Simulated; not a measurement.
## Calculated with an electronic-structure code: LaMnO$_{3}$, single run

Run with:

```bash
dft run input.yaml --threads 1 --pin off --max-ram 2560MiB --backend cpu --events-out ev --progress --plain --runs-dir out
```

Input:

```yaml
crystal:
  lattice:
    - [3.872876, 0.0, 0.0]
    - [0.0, 3.872876, 0.0]
    - [0.0, 0.0, 3.872876]
  atoms:
    - { symbol: La, position: [0.0, 0.0, 0.0] }
    - { symbol: O, position: [0.5, 0.5, 0.0] }
    - { symbol: O, position: [0.0, 0.5, 0.5] }
    - { symbol: O, position: [0.5, 0.0, 0.5] }
    - { symbol: Mn, position: [0.5, 0.5, 0.5] }
  symmetry: { tolerance: 0.0003 }
kpoints:
  mp_grid: { grid: [6, 6, 6], shift: [0, 0, 0] }
magnetization:
  spin_polarized: false
scf:
  occupations: { method: fermi_dirac }
hamiltonian:
  pseudopotentials: { kind: paw }
  xc: pbe
  hubbard: { sites: [{ species: La, l: f, u_eff: 6.0 }], double_counting: fll }
basis:
  ecutwfc: 420
output:
  forces: true
  stress: true
  eigenvalues: true
```

Origin of the cell: a database entry, scaled a little.

The smearing width isn't typed, so it takes its default of 0.1 eV.

Output (shortened):

```
La: projections on atomic orbitals take those of the free atom [Kr 4d10] 4f0 5s2 5p6 5d1 6s2, of charge +0.00 (hamiltonian.pseudopotentials.projection_atoms); the dataset's partial waves leav […]
O: projections on atomic orbitals take those of the free atom [He] 2s2 2p4, of charge +0.00 (hamiltonian.pseudopotentials.projection_atoms); the dataset's partial waves leave at most 1.9e-8 o […]
Mn: projections on atomic orbitals take those of the free atom [Ne] 3s2 3p6 3d5 4s2, of charge +0.00 (hamiltonian.pseudopotentials.projection_atoms); the dataset's partial waves leave at most […]
Pseudopotentials: kind: paw
Pseudopotential: La, paw, valence charge 11, recommended cutoff 420 eV (normal), La.paw
Pseudopotential: O, paw, valence charge 6, recommended cutoff 420 eV (normal), O.paw
Pseudopotential: Mn, paw, valence charge 15, recommended cutoff 420 eV (normal), Mn.paw
Functional definition: PBE
  exchange = pbe_x(kappa = kappa, mu = beta*pi^2/3)
  correlation = pbe_c(beta = beta)
Crystal: 5 atoms, lattice volume = 58.090 Å³
Basis set: ecut = 420 eV, 1141 PW (Γ), exchange–correlation on 54×54×54 points (8 copies of the dense FFT grid, shifted against one another)
[… 10 lines left out …]
Initial density: superposition of atomic densities (chi_scale 0.1, normalization cell, long waves kept (reshape's long-wave potential 0.00 eV rms))
Functional: x = pbe(κ = 0.804, μ = 0.219515), c = pbe(β = 0.066725)
SCF iter   1: F=—  HF=-11856.838203 eV  Δρ=1.83e-1  dr2=1.85e1
SCF iter   2: F=—  HF=-11857.037059 eV  Δρ=1.68e-1  dr2=1.29e1
SCF iter   3: F=—  HF=-11855.137548 eV  Δρ=4.26e-2  dr2=4.37e-1
SCF iter   4: F=—  HF=-11855.312659 eV  Δρ=4.03e-2  dr2=8.35e-1  defer=17
SCF iter   5: F=—  HF=-11855.206188 eV  Δρ=1.80e-2  dr2=1.73e-1  defer=39
SCF iter   6: F=—  HF=-11855.181805 eV  Δρ=2.41e-3  dr2=4.04e-3  defer=42
SCF iter   7: F=—  HF=-11855.182034 eV  Δρ=4.68e-4  dr2=1.37e-4  defer=41
SCF iter   8: F=—  HF=-11855.182058 eV  Δρ=2.70e-4  dr2=3.71e-5  defer=41
SCF iter   9: F=—  HF=-11855.182058 eV  Δρ=1.11e-4  dr2=6.81e-6  defer=41
SCF iter  10: F=—  HF=-11855.182057 eV  Δρ=1.37e-5  dr2=1.15e-7  defer=41
SCF iter  11: F=-11855.182057 eV  HF=-11855.182057 eV  Δρ=1.93e-6  dr2=3.66e-9
SCF 1 converged in 11 iterations: F = -11855.182057 eV  dr2 = 3.66e-9
SCF converged after 11 iterations
Free energy (F): -11855.182057 eV
Harris-Foulkes:  -11855.182057 eV  (|F-HF|=2.76e-9)
Internal energy: -11854.982242 eV  (E = F + TS)
E sigma→0 (E₀):  -11855.082149 eV
Entropy (-TS):   -0.199815 eV (-39.963 meV/atom)
Fermi energy:    14.607087 eV
--- Per-component energies (eV) ---
  E_band       = -182.443988
  E_kinetic    = 1021.600901
  E_local      = -3451.487752  (includes V_loc(G=0)·N_el)
  E_nonlocal   = 477.418926
  E_hartree    = 1405.022348
  E_xc         = -475.996546
  E_vxc        = -577.837006  (∫ρ·V_xc dr)
  E_hubbard    = 0.401590  (on-site DFT+U / exact-exchange correction)
  E_vhub       = 0.396788  (the Hubbard potential's part of the band-sum identity)
  E_paw        = -7186.229957  (= ΣΔE_a)
  E_vpaw       = -462.585124  (= ΣTr[D̂ρ^β])
  E_aug_tail   = 0.007328  (compensation charges beyond the density's cutoff)
  E_ewald      = -3645.719078
  E_smearing   = -0.199815  (= −TS)
  Σ components = -11855.182057   (vs F -11855.182057, Δ=0.00e0)
--- Forces (eV/Å), atoms counted from 1 ---
  atom   1  La     0.000000     0.000000    -0.000000
  atom   2  O      0.000000     0.000000    -0.000000
  atom   3  O      0.000000    -0.000000     0.000000
  atom   4  O     -0.000000    -0.000000     0.000000
  atom   5  Mn     0.000000    -0.000000     0.000000
  max |Σ_I F_I| component: 0.0 eV/Å
--- Stress (GPa, compression-positive) ---
       -4.277410       0.000000      -0.000000
        0.000000      -4.277410       0.000000
        0.000000       0.000000      -4.277410
  P = ⅓ Tr σ = -4.2774 GPa (-42.774 kbar)
Occupation matrices written to <dir>
```

Caveats: no spin polarisation, so a magnetic state may lie lower; no spin-orbit coupling, though heavy elements are present.

It ran for 4.1 s on 1 thread of Intel(R) Xeon(R) Platinum 8488C (Sapphire Rapids), with other jobs on the host, peak memory 0.46 GiB, from the program's own first density.
